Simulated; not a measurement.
# Ti2AlC: further runs on the relaxed cell

An exercise on one series of results from a longer session: the logs are not shown, and one member is left open.

Computed with an electronic-structure code (DFT PBE, scalar-relativistic, plane waves, PAW, unless a step's input says otherwise).

1 further run of the same task is left out (set aside as unsound or not needed).

## The starting structure

Symmetry: P6_3/mmc, No. 194, hexagonal system. The conventional cell has a = 3.066 Å, b = 3.066 Å, c = 13.740 Å, α = 90.00°, β = 90.00°, γ = 120.00°. Ti (site symmetry 3m) has 3 C at 2.11 Å as nearest neighbours. Al (site symmetry -6m2) is surrounded by 6 Ti at 2.89 Å and 6 Al at 3.07 Å. C (site symmetry -3m) is surrounded by 6 Ti at 2.11 Å.

Coordinates:

```xyz
8
Lattice="3.0661 0.0000 0.0000 -1.5330 2.6553 0.0000 0.0000 0.0000 13.7396" Properties=species:S:1:pos:R:3 pbc="T T T"
Ti    0.0000    1.7702    1.1451
Ti    1.5330    0.8851    8.0149
Ti    1.5330    0.8851   12.5945
Ti    0.0000    1.7702    5.7247
Al    0.0000    1.7702   10.3047
Al    1.5330    0.8851    3.4349
C     0.0000    0.0000    0.0000
C     0.0000    0.0000    6.8698
```

It goes back to an entry of the Materials Project, which need not be the stable form.

It is the result of an earlier relaxation at this level (volume 13.98 Å³/atom; gap on the mesh: none (metal)).

The first run:

input.yaml

```yaml
crystal:
  lattice:
    - [3.0660820352, 0.0, 0.0]
    - [-1.5330410176, 2.6553049326, 0.0]
    - [0.0, 0.0, 13.7395905344]
  atoms:
    - { symbol: Ti, position: [0.3333333333, 0.6666666667, 0.0833421472] }
    - { symbol: Ti, position: [0.6666666667, 0.3333333333, 0.5833421472] }
    - { symbol: Ti, position: [0.6666666667, 0.3333333333, 0.9166578528] }
    - { symbol: Ti, position: [0.3333333333, 0.6666666667, 0.4166578528] }
    - { symbol: Al, position: [0.3333333333, 0.6666666667, 0.75] }
    - { symbol: Al, position: [0.6666666667, 0.3333333333, 0.25] }
    - { symbol: C, position: [0.0, 0.0, 0.0] }
    - { symbol: C, position: [0.0, 0.0, 0.5] }
basis:
  ecutwfc: 420
kpoints:
  mp_grid: { grid: [15, 15, 4] }
hamiltonian:
  xc: pbesol
scf:
  occupations: { method: gaussian, width: 0.1 }
output:
  forces: true
  stress: true
  eigenvalues: true
  write_density: true
  write_potential: true
  elf: true
  volumetric_format: npy
relax:
  adjacent_minimum: "off"
  f_tol: 0.005
  max_steps: 50
  cell: { stress_tol: 0.05 }
```

Command:

```sh
> dft run input.yaml --threads 2 --pin off --max-ram 5120MiB --backend cpu --events-out ev --progress --plain --runs-dir out
```

Steps of the session up to this table: Relaxing with PBEsol; Relaxing with PBE+D3(BJ); The cell under LDA; Relaxing with r2SCAN.

One of the session's tables, all rows but one given; the rest of the session is left out.

It belongs to the step «One structure, several functionals». 

```
functional  a (Å)  b (Å)   c (Å)  volume (Å³/atom)
       PBE  3.066  3.066  13.740             13.98
    PBEsol      ?      ?       ?                 ?
PBE+D3(BJ)  3.030  3.030  13.562             13.48
       LDA  3.014  3.014  13.508             13.29
    r2SCAN  3.055  3.055  13.712             13.85
```

Estimate the missing values for PBEsol.

The run gave: a (Å): 3.038; b (Å): 3.038; c (Å): 13.634; volume (Å³/atom): 13.62. In the column «a (Å)» it lies between PBE+D3(BJ) (3.030) and r2SCAN (3.055).

One of the runs behind this, the r2SCAN cell relaxation (8 atoms in its input), took 60 s of wall time on 2 threads of Intel Xeon 6975P-C (Granite Rapids), with a peak memory of 1 GiB. The host was shared with other jobs. The program was a development build.
